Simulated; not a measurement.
MnPd:

```
CELL_PARAMETERS angstrom
2.87700 0.00000 0.00000
0.00000 2.87700 0.00000
0.00000 0.00000 3.58500
ATOMIC_POSITIONS crystal
Pd 0.50000 0.50000 0.50000
Mn 0.00000 0.00000 0.00000
```

- Program: an electronic-structure code
- Task: relaxation of cell and atoms
- Functional: PBEsol
- Dispersion: D4
- Potentials or basis: built-in PAW
- Cutoff: 420 eV (not typed: the program's choice for these potentials)
- k mesh: 9 × 9 × 8
- Occupations: fermi-dirac, width 0.05 eV
- Spin: collinear spin, ferromagnetic start
- Starting moments: [0.0, 4.0] μB

At the start: volume 14.84 Å³/atom.

Q: Where does the relaxation end?

A: It ends after 7 steps and the volume is 14.25 Å³/atom (-4.0 %); space group P4/mmm (No. 123, to 0.05 Å); moment 4.42 μB per cell.

The path:
| step | energy change (eV) | largest force (eV/Å) | volume (Å³) |
| --- | --- | --- | --- |
| 1 | 0.0000 | 0.0000 | 29.67 |
| 2 | -0.0400 | 0.0000 | 27.96 |
| 3 | -0.0472 | 0.0000 | 28.39 |
| 4 | -0.0489 | 0.0000 | 28.46 |
| 5 | -0.0491 | 0.0000 | 28.49 |
| 6 | -0.0491 | 0.0000 | 28.49 |
| 7 | -0.0486 | 0.0000 | 28.49 |

Final structure:
```cif
data_structure
_symmetry_space_group_name_H-M 'P 1'
_symmetry_Int_Tables_number 1
_cell_length_a 2.9231
_cell_length_b 2.9231
_cell_length_c 3.3343
_cell_angle_alpha 90.000
_cell_angle_beta 90.000
_cell_angle_gamma 90.000
_cell_volume 28.49
loop_
_atom_site_label
_atom_site_type_symbol
_atom_site_fract_x
_atom_site_fract_y
_atom_site_fract_z
_atom_site_occupancy
Pd1 Pd 0.50000 0.50000 0.50000 1
Mn1 Mn 0.00000 0.00000 0.00000 1
```

Caveat: the plane-wave basis is chosen anew once the cell has moved, so the energies of steps on either side of that aren't comparable; the PAW data sets come from PBE, with cores solved anew for the run's functional, which leaves a small shift of forces and pressure.

Cost: the PBEsol+D4 cell relaxation behind this (2 atoms in its input) took 11 s (wall time) on 2 threads of AMD EPYC 9R14 (Zen 4), with a peak memory of 0.45 GiB. Command: `dft run input.yaml --threads 2 --pin off --max-ram 5632MiB --backend cpu --events-out ev --progress --plain --runs-dir out`. The host was shared with other jobs. The program was a development build.
